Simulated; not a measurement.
## Ac under changes of volume

One of the cells (38.201 Å³/atom); the others are scaled copies at fixed shape and fractional positions:

```
Ac
1.0
     0.00000    2.67309    2.67309
     2.67309    0.00000    2.67309
     2.67309    2.67309    0.00000
Ac
1
Direct
  0.00000 0.00000 0.00000
```

| Quantity | Value |
| --- | --- |
| Program | unnamed code |
| Functional | PBEsol |
| Potentials or basis | built-in PAW earlier set |
| Cutoff | 590 eV (not typed: the program's choice for these potentials) |
| k mesh | 9 × 9 × 9 |
| Occupations | fermi-dirac, width 0.05 eV |
| Spin | no spin polarisation |

```csv
volume (Å³/atom),energy over the lowest point (meV/atom),pressure (GPa)
35.953,81.09,5.4
36.702,57.76,4.6
37.451,38.37,3.8
38.201,22.57,3.1
38.950,?,?
39.699,0.00,1.9
```

Problem. What does the run at 38.950 Å³/atom give?

Solution. Energy over the lowest point 9.92 meV/atom; pressure 2.5 GPa.

Worked out: A Birch-Murnaghan fit of order 3 (a polynomial in V^(-2/3)) to the other rows has no minimum within the range. It gives 9.89 meV/atom at 38.950 Å³/atom, against the run's 9.92, and -dE/dV = 2.4 GPa, against 2.5.

Energies are extrapolated to zero smearing.

Caveats: the PAW data sets come from PBE, with cores solved anew for the run's functional, which leaves a small shift of forces and pressure.

Time and hardware: 6 timed runs behind this (PBEsol single point) took 0.93 to 1.5 s of wall time each (median 1.1 s), on 2 threads of Arm Neoverse V2. Launch command: `dft run input.yaml --threads 2 --pin off --max-ram 5632MiB --backend cpu --events-out ev --progress --plain --runs-dir out`. The hosts were shared, so the times are rough. The program was a development build.
